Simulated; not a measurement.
Runs of the program on YSb. The structure is cubic, space group Fm-3m (No. 225). The conventional cell has a = 6.190 Å, b = 6.190 Å, c = 6.190 Å, α = 90.00°, β = 90.00°, γ = 90.00°. Sb (site symmetry m-3m) has 6 Y at 3.10 Å as nearest neighbours. Y (site symmetry m-3m) has 6 Sb at 3.10 Å as nearest neighbours.

| task | level | potentials or basis | spin | cell | k mesh | cutoff (eV) | pressure (GPa) |
| --- | --- | --- | --- | --- | --- | --- | --- |
| band structure | revPBE | all-electron LAPW, scalar-relativistic | off | as given | 8 × 8 × 8 | 183 | 1.7 |
| band structure | PBEsol | all-electron LAPW, relativistic spinors | SOC, no magnetisation | as given | 6 × 6 × 6 | 184 | -2.2 |
| band structure | r2SCAN | all-electron LAPW, scalar-relativistic | off | as given | 8 × 8 × 8 | 183 | (a) |
| relaxation of cell and atoms | BLYP | all-electron LAPW, scalar-relativistic | off | relaxed | 8 × 8 × 8 | - | 0.0 |

Alike in all rows: smearing fermi-dirac 0.05 eV; basis error allowed 0.001 eV/atom.

Task: Estimate the missing entries.

Result: (a) 0.6.

Caveats: the k mesh is thin for a metal, which can move the energy by tens of meV per atom (some runs).

Runs at the PBE level aren't shown here.

Wall time of the runs with 2 atoms in the input: revPBE band structure, 8.6 s; r2SCAN band structure, 11 s; BLYP cell relaxation, 19 s; PBEsol band structure with spin-orbit coupling, 54 s. They ran on one thread of Intel Xeon Platinum 8488C (Sapphire Rapids). The times give a sense of scale, and aren't a controlled comparison. The hosts were shared with other jobs. The program was a development build.
